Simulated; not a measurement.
A plane-wave DFT run (scalar-relativistic PAW potentials unless the input names others): input and command.

```yaml
crystal:
  lattice:
    - [2.6754312347, 0.0, 0.0]
    - [-1.3377156174, 2.3169914153, 0.0]
    - [0.0, 0.0, 8.7271387725]
  atoms:
    - { symbol: Rh, position: [0.0, 0.0, 0.0] }
    - { symbol: Rh, position: [0.3333333333, 0.6666666667, 0.25] }
    - { symbol: Rh, position: [0.0, 0.0, 0.5] }
    - { symbol: Rh, position: [0.6666666667, 0.3333333333, 0.75] }
basis:
  ecutwfc: 420
kpoints:
  mp_grid: { grid: [0, 24, 6] }
hamiltonian:
  xc: pbesol
scf:
  occupations: { method: gaussian, width: 0.15 }
  max_iter: 100
output:
  forces: true
  eigenvalues: true
  stress: true
```

```bash
dft run input.yaml --threads 1 --pin off --max-ram 2560MiB --backend cpu --events-out ev --progress --plain --runs-dir out
```

Question: What will the program do with this input?

Answer: The program refuses it, because of a mesh with a zero (kpoints.mp_grid.grid: [24, 24, 6] → [0, 24, 6]). With the sound run's settings it is accepted.

Abridged log:
```
Error: invalid value for `kpoints.mp_grid.grid`: each dimension must be in 1..=255
```